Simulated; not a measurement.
YZn, DFT, PBEsol, PAW with the program's default frozen-core files, scalar-relativistic, run on 1 thread of Arm Neoverse N1 on a shared host.

Structure from Materials Project entry mp-2516 (possibly hypothetical), not relaxed further. The listed cell was then made from it by scaling, straining or moving an atom.

Command: `dft run input.yaml --threads 1 --pin off --max-ram 2048MiB --backend cpu --events-out ev --progress --plain --runs-dir out`

```yaml
crystal:
  lattice:
    - [3.5859590388, 0.0, 0.0]
    - [0.0, 3.5859590388, 0.0]
    - [0.0, 0.0, 3.5859590388]
  atoms:
    - { symbol: "Y", position: [0.0, 0.0, 0.0] }
    - { symbol: Zn, position: [0.5, 0.5, 0.5] }
kpoints:
  mp_grid: { grid: [10, 10, 10] }
scf:
  occupations: { method: fermi_dirac, width: 0.05 }
hamiltonian:
  xc: pbesol
  pseudopotentials: { kind: paw }
output:
  forces: true
  stress: true
  eigenvalues: true
  efg: { contact_densities: true }
```

How large is the problem that the program sets up?

56 irreducible k-points, 895 plane waves at Γ, 16 bands.

Estimate the wall time and the peak memory.

6.3 s of wall time for 6 SCF iterations, with a peak of 0.38 GiB. Times on shared machines scatter by tens of per cent.

And the same cell and mesh by full-potential LAPW, asked for forces, stress, eigenvalues, on the same hardware?

29 s, peak memory 0.36 GiB.
